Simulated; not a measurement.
## What DFT gives for KSbO3

```
CELL_PARAMETERS angstrom
2.12759 -4.97242 0.00000
2.12759 -2.03104 -4.53871
4.74677 4.97243 0.00000
ATOMIC_POSITIONS crystal
K 0.71200 0.64400 0.06800
K 0.28800 0.35600 0.93200
Sb 0.32200 0.83900 0.48300
Sb 0.67800 0.16100 0.51700
O 0.75000 0.77000 0.66000
O 0.14000 0.09000 0.66000
O 0.43000 0.48000 0.66000
O 0.25000 0.23000 0.34000
O 0.86000 0.91000 0.34000
O 0.57000 0.52000 0.34000
```

Level: PBE, no spin polarisation; 420 eV; 6×6×6 Γ-centred mesh; fermi-dirac occupations (width 0.0239 eV); the program, fixed geometry.

Question: What is the band gap?

Answer: The gap is 1.99 eV, indirect (the least direct gap found is 2.17 eV). A semilocal functional usually gives too small a gap.

Question: Is the cell too large or too small?

Answer: The pressure is 4.2 GPa (compression positive), so with the atoms held at these fractions the cell would first expand; the forces are large, so a full relaxation may end otherwise. The principal stresses 2.1, 2.1, 8.3 GPa differ, so its shape would change too.

Question: What is the formation energy?

Answer: -1.36 eV an atom against the elements' usual phases (free molecules for gases, crystals otherwise, with no correction for O₂ or N₂), so it is bound against them; other compounds may still compete. Relaxing would lower it.

Question: What is the character of the valence top and the conduction bottom?

Answer: Within 0.7 eV of the edges, the states project mainly on O p (97 %) below the gap and on O p (44 %), Sb s (24 %) and K s (15 %) above it.

Origin: a database entry at a rescaled volume. Caveats: no spin-orbit coupling, which can shift this gap by tenths of an eV; forces this large suggest misplaced atoms in the database entry; atoms or cell far from equilibrium.

Cost: the run behind this (10 atoms in its input) took 2.9 min of wall time on one thread (processor not recorded). The program was a development build.
